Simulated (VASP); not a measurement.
A run of VASP 6.6.1:

The input run.py:

```python
from ase.calculators.vasp import Vasp
from ase.dft.bandgap import bandgap
from ase.io import read

atoms = read('AlAs.cif', primitive_cell=True, subtrans_included=False)
calc = Vasp(
    directory='calc',
    xc='pbesol',
    pp='PBE',
    setups='recommended',
    pp_version='54',
    prec='Accurate',
    encut=520,
    ediff=1e-07,
    ismear=0,
    sigma=0.1,
    lreal=False,
    lasph=True,
    nelm=80,
    algo='Normal',
    isif=2,
    lwave=False,
    lcharg=False,
    kpts=[8, 8, 8],
    gamma=True,
    nbands=11,
)
atoms.calc = calc

print('energy (eV):', atoms.get_potential_energy())
print('free energy (eV):', atoms.get_potential_energy(force_consistent=True))
print('forces (eV/A):')
print(atoms.get_forces())
print('stress (eV/A^3, Voigt):', atoms.get_stress())
print('Fermi level (eV):', calc.get_fermi_level())
gap, top, bottom = bandgap(calc)
print('band gap (eV):', gap, 'from (spin, k, band)', top, 'to', bottom)
```

Contents of AlAs.cif:

```cif
data_AlAs
_cell_length_a 5.66080000
_cell_length_b 5.66080000
_cell_length_c 5.66080000
_cell_angle_alpha 90.00000000
_cell_angle_beta 90.00000000
_cell_angle_gamma 90.00000000
_space_group_name_H-M_alt 'F-43m'
_space_group_name_Hall 'F -4 2 3'
_space_group_IT_number 216
loop_
_space_group_symop_operation_xyz
'x,y,z'
'y,-x,-z'
'-x,-y,z'
'-y,x,-z'
'x,-y,-z'
'y,x,z'
'-x,y,-z'
'-y,-x,z'
'z,x,y'
'-z,y,-x'
'z,-x,-y'
'-z,-y,x'
'-z,x,-y'
'z,y,x'
'-z,-x,y'
'z,-y,-x'
'y,z,x'
'-x,-z,y'
'-y,z,-x'
'x,-z,-y'
'-y,-z,x'
'x,z,y'
'y,-z,-x'
'-x,z,-y'
'x,y+1/2,z+1/2'
'y,-x+1/2,-z+1/2'
'-x,-y+1/2,z+1/2'
'-y,x+1/2,-z+1/2'
'x,-y+1/2,-z+1/2'
'y,x+1/2,z+1/2'
'-x,y+1/2,-z+1/2'
'-y,-x+1/2,z+1/2'
'z,x+1/2,y+1/2'
'-z,y+1/2,-x+1/2'
'z,-x+1/2,-y+1/2'
'-z,-y+1/2,x+1/2'
'-z,x+1/2,-y+1/2'
'z,y+1/2,x+1/2'
'-z,-x+1/2,y+1/2'
'z,-y+1/2,-x+1/2'
'y,z+1/2,x+1/2'
'-x,-z+1/2,y+1/2'
'-y,z+1/2,-x+1/2'
'x,-z+1/2,-y+1/2'
'-y,-z+1/2,x+1/2'
'x,z+1/2,y+1/2'
'y,-z+1/2,-x+1/2'
'-x,z+1/2,-y+1/2'
'x+1/2,y,z+1/2'
'y+1/2,-x,-z+1/2'
'-x+1/2,-y,z+1/2'
'-y+1/2,x,-z+1/2'
'x+1/2,-y,-z+1/2'
'y+1/2,x,z+1/2'
'-x+1/2,y,-z+1/2'
'-y+1/2,-x,z+1/2'
'z+1/2,x,y+1/2'
'-z+1/2,y,-x+1/2'
'z+1/2,-x,-y+1/2'
'-z+1/2,-y,x+1/2'
'-z+1/2,x,-y+1/2'
'z+1/2,y,x+1/2'
'-z+1/2,-x,y+1/2'
'z+1/2,-y,-x+1/2'
'y+1/2,z,x+1/2'
'-x+1/2,-z,y+1/2'
'-y+1/2,z,-x+1/2'
'x+1/2,-z,-y+1/2'
'-y+1/2,-z,x+1/2'
'x+1/2,z,y+1/2'
'y+1/2,-z,-x+1/2'
'-x+1/2,z,-y+1/2'
'x+1/2,y+1/2,z'
'y+1/2,-x+1/2,-z'
'-x+1/2,-y+1/2,z'
'-y+1/2,x+1/2,-z'
'x+1/2,-y+1/2,-z'
'y+1/2,x+1/2,z'
'-x+1/2,y+1/2,-z'
'-y+1/2,-x+1/2,z'
'z+1/2,x+1/2,y'
'-z+1/2,y+1/2,-x'
'z+1/2,-x+1/2,-y'
'-z+1/2,-y+1/2,x'
'-z+1/2,x+1/2,-y'
'z+1/2,y+1/2,x'
'-z+1/2,-x+1/2,y'
'z+1/2,-y+1/2,-x'
'y+1/2,z+1/2,x'
'-x+1/2,-z+1/2,y'
'-y+1/2,z+1/2,-x'
'x+1/2,-z+1/2,-y'
'-y+1/2,-z+1/2,x'
'x+1/2,z+1/2,y'
'y+1/2,-z+1/2,-x'
'-x+1/2,z+1/2,-y'
loop_
_atom_site_label
_atom_site_type_symbol
_atom_site_symmetry_multiplicity
_atom_site_Wyckoff_symbol
_atom_site_fract_x
_atom_site_fract_y
_atom_site_fract_z
_atom_site_occupancy
As1 As 4 c 0.2500000000 0.2500000000 0.2500000000 1
Al1 Al 4 a 0.0000000000 0.0000000000 0.0000000000 1
```

Potentials or basis: VASP PAW PBE potentials, release 54 (As, Al).

Run with:

```console
$ python run.py
```

Hardware: 1 thread of Intel(R) Xeon(R) 6975P-C (Granite Rapids), with other jobs on the host.

Task: Estimate the wall time of this run.

Result: It took 11 s on 1 thread of Intel(R) Xeon(R) 6975P-C (Granite Rapids), on a shared host, peak memory 0.15 GiB. Counts: scf iterations 13, k points 29.
